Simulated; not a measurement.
A crystal relaxed with r2SCAN in a PAW code has space group Pnma (No. 62) and a = 5.927 Å, b = 3.563 Å, c = 6.972 Å.

```json
{"atom": "Xx", "site": "4c", "x": "0.2492", "y": "0.2500", "z": "0.8890"}
{"atom": "F", "site": "4c", "x": "0.4789", "y": "0.2500", "z": "0.1645"}
{"atom": "F", "site": "4c", "x": "0.6427", "y": "0.7500", "z": "0.4261"}
```

The r2SCAN gap is direct at Γ: 8.73 eV. The HSE06 gap is direct at Γ: 10.02 eV. Meshes: r2SCAN 4×8×4, HSE06 4×4×2. r2SCAN's ε∞ is 2.3 along all three axes, to this precision.

Task: Which element is Xx?
A. Ca
B. Sr
C. Be
D. Mg

Result: A. Xx is Ca: a 12-atom cell of CaF2 (Pnma) from a materials database. Around Ca lie 9 F at 2.29–2.73 Å; around F lie 5 Ca at 2.36–2.73 Å; around F lie 4 Ca at 2.29–2.34 Å.

Spin-unpolarised throughout; all numbers are computed.

The meshes of the hybrids are coarse, so their gaps aren't converged to the digits shown.

For a response run the program warns that the ground state's bands aren't all converged, so ε∞ carries an extra error.

Time and hardware: 7 timed runs behind this (inputs of 12 atoms) needed 5.2 to 37 s of wall time each (median 30 s), on one NVIDIA H100 GPU, with 2 threads of AMD EPYC 7R13 (Zen 3). The hosts were shared, and the program was a development build.
